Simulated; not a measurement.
## Several inputs for ZrO2

Cell: a COD entry, taken as it stands.

Space group Pca2_1 (No. 29); a = 5.2600, b = 5.0680, c = 5.0770 Å.

```csv
site,Wyckoff,site symmetry,x,y,z
Zr,4a,1,0.9700,0.7330,0.7500
O5,4a,1,0.6390,0.9320,0.8940
O9,4a,1,0.7710,0.4630,0.0000
```

One atom of each set is listed.

Reference run. Computed with an electronic-structure code: DFT, PBE, plane waves and PAW, scalar-relativistic, 420 eV cutoff, Γ-centred 6×6×6 k-points, Fermi–Dirac smearing 0.02 eV.

It gives V_zz (10²¹ V/m²) Zr -4.35 (η 0.88), O5 -2.35 (η 0.61), among others. Each of these runs changes the input as listed (caps on SCF iterations aside):

A. basis.ecutwfc: not typed → 18.4 Ry; scf.algorithm: not typed → direct_min
B. scf.occupations.width: 0.02 → not typed; scf.occupations.method: fermi_dirac → tetrahedron_uncorrected

**Question.** How does each run end, and how far do the gradients move?

**Answer.** 

| run | Zr V_zz (η) | O5 V_zz (η) | largest change of a gradient tensor, all atoms | note |
| --- | --- | --- | --- | --- |
| A | -4.42 (0.92) | -1.97 (0.77) | 0.39 | converged; cutoff below the recommended one |
| B | -4.35 (0.88) | -2.35 (0.61) | 0.00 | converged |

Run A moves them most, on O5 (V_zz from -2.35 to -1.97).

In run A the shift comes from basis.ecutwfc: the other keys steer the path to self-consistency or leave the density as it is.

On the reference run: At this cell the PBE pressure is 6 GPa, so with PBE the cell would grow if it were relaxed. Without spin–orbit coupling (the program notes it for Zr) the gradients can shift by some per cent, and by up to a factor of two, as the program warns.

Cost: 3 timed runs behind this (inputs of 12 atoms) needed 3.9 to 8.5 s of wall time each, on 4 threads of AMD EPYC 9R45 (Zen 5). Launch command: `dft run input.yaml --threads 4 --pin off --max-ram 8192MiB --backend cpu --events-out ev --progress --plain --runs-dir out`. The hosts were shared, so the times are rough. The program was a development build.
